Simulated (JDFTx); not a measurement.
ScF3:

```
CELL_PARAMETERS angstrom
4.01245 0.00000 0.00000
0.00000 4.01245 0.00000
0.00000 0.00000 4.01245
ATOMIC_POSITIONS crystal
Sc 0.00000 0.00000 0.00000
F 0.00000 0.00000 0.50000
F 0.00000 0.50000 0.00000
F 0.50000 0.00000 0.00000
```

| Property | Result |
| --- | --- |
| Program | JDFTx 1.7.0 (patched build) |
| Task | single point |
| Functional | PBE |
| Potentials or basis | PseudoDojo-SR-PBE-0.5-standard |
| Cutoff | 1143 eV |
| Density cutoff | 9143 eV |
| k mesh | 7 × 7 × 7 |
| Occupations | fermi-dirac, width 0.05 eV |
| Spin | no spin polarisation |

On this cell: pressure 3.4 GPa; largest force zero by symmetry; band gap on the k mesh 6.40 eV, indirect (least direct gap 6.90 eV).

The same run follows on a disturbed copy (atoms moved at random, drawn with an rms of 0.05 Å):

```xyz
4
Lattice="4.0125 0.0000 0.0000 0.0000 4.0125 0.0000 0.0000 0.0000 4.0125" Properties=species:S:1:pos:R:3 pbc="T T T"
Sc   -0.0105   -0.0162    0.0346
F     0.0024    0.0059    2.0802
F     0.0509    2.0571    0.0018
F     1.9979    0.0226   -0.0224
```

Task: What changes?

Result: The energy moves by +11.4 meV/atom; pressure 3.8 GPa; largest force 0.770 eV/Å; band gap on the k mesh 6.42 eV, indirect (least direct gap 6.93 eV).

Forces on the atoms (eV/Å):
```
Sc   0.020  0.626  0.357
F   -0.040  0.073 -0.660
F   -0.084 -0.753  0.138
F    0.104  0.054  0.166
```

Stress tensor (GPa, compression positive):
```
 3.38 -0.06  0.00
-0.06  4.25 -0.03
 0.00 -0.03  3.72
```

Caveats: an odd mesh through Γ misses points on the zone boundary, where band edges often lie.

Cost: of two timed runs behind this (PBE single point; inputs of 4 atoms), the shorter took 66 s of wall time and the longer 9.9 min, on one thread of Intel Xeon 6975P-C (Granite Rapids). Launch command: `jdftx -c 1 -i ScF3.in -o ScF3.out`. The hosts were shared with other jobs.
